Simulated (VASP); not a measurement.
The system is Ni3Ge.

```
Ni Ge
1.0
     3.53033    0.00000    0.00000
     0.00000    3.53033    0.00000
     0.00000    0.00000    3.53033
Ni Ge
3 1
Direct
  0.50000 0.00000 0.50000
  0.00000 0.50000 0.50000
  0.50000 0.50000 0.00000
  0.00000 0.00000 0.00000
```

The cell comes from a database or a generator and needn't be the stable form of this composition.

* Program: VASP 6.6.1
* Task: relaxation of cell and atoms
* Functional: PBE
* Potentials or basis: VASP PAW PBE potentials, release 64 (Ni, Ge_d)
* Cutoff: 600 eV
* k mesh: 6 × 6 × 6
* Occupations: gaussian, width 0.1 eV
* Spin: no spin polarisation

At the start: pressure 8.8 GPa; volume 11.00 Å³/atom.

Question: How do energy, volume and symmetry change on relaxing?

Answer: Over 3 steps the energy falls by 11.8 meV/atom and the volume is 11.47 Å³/atom (+4.3 %); space group Pm-3m (No. 221, to 0.05 Å).

The path:
```
step  energy change (eV)  largest force (eV/Å)  pressure (GPa)  volume (Å³)
   1              0.0000                0.0000            8.77        44.00
   2              0.0046                0.0000           -7.91        47.95
   3             -0.0473                0.0000           -0.45        45.87
```

Final structure:
```
CELL_PARAMETERS angstrom
3.57969 0.00000 0.00000
0.00000 3.57969 0.00000
0.00000 0.00000 3.57969
ATOMIC_POSITIONS crystal
Ni 0.50000 0.00000 0.50000
Ni 0.00000 0.50000 0.50000
Ni 0.50000 0.50000 0.00000
Ge 0.00000 0.00000 0.00000
```

Cost: the PBE cell relaxation behind this (4 atoms in its input) needed 50 s of wall time on one MPI rank of AMD EPYC 9R14 (Zen 4). Launch command: `mpirun -np 1 vasp_std > vasp.out`. The host was shared, so the time is rough.
